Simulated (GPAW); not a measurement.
Crystal: Ge.

```
CELL_PARAMETERS angstrom
-2.57449 2.57449 1.39741
2.57449 -2.57449 1.39741
2.57449 2.57449 -1.39741
ATOMIC_POSITIONS crystal
Ge 0.50000 0.50000 0.00000
Ge 0.25000 0.75000 0.50000
```

This isn't the form of Ge at room conditions, which is diamond.

| Property | Result |
| --- | --- |
| Program | GPAW 26.7.0 |
| Task | relaxation of cell and atoms |
| Functional | BLYP |
| Dispersion | D3(BJ) |
| Potentials or basis | PAW data sets generated in the run's folder for this functional |
| Cutoff | 600 eV |
| Basis | pw |
| k mesh | 11 × 11 × 11 |
| Occupations | fermi-dirac, width 0.05 eV |
| Spin | no spin polarisation |

At the start: pressure 2.5 GPa; volume 18.52 Å³/atom.

Problem. Where does the relaxation end?

Solution. Over 5 steps the energy falls by 5.0 meV/atom and the volume is 19.19 Å³/atom (+3.6 %); space group I4_1/amd (No. 141, to 0.05 Å).

Step by step:
```csv
step,energy change (eV),largest force (eV/Å),pressure (GPa),volume (Å³)
1,0.0000,0.0000,2.50,37.05
2,-0.0024,0.0000,2.16,37.21
3,-0.0060,0.0000,1.55,37.51
4,-0.0090,0.0000,0.76,37.92
5,-0.0101,0.0000,-0.07,38.38
```

Final structure:
```xyz
2
Lattice="-2.6061 2.6061 1.4129 2.6061 -2.6061 1.4129 2.6061 2.6061 -1.4129" Properties=species:S:1:pos:R:3 pbc="T T T"
Ge    0.0000    0.0000    1.4129
Ge    2.6061    0.0000    0.7064
```

Caveat: the real-space grid changes only in steps as the cell moves; pairwise dispersion overbinds metals, which lowers pressure and volume.

Cost: the BLYP+D3(BJ) cell relaxation behind this (2 atoms in its input) took 4 min on one thread of Arm Neoverse N1. The host was shared, so the time is rough.
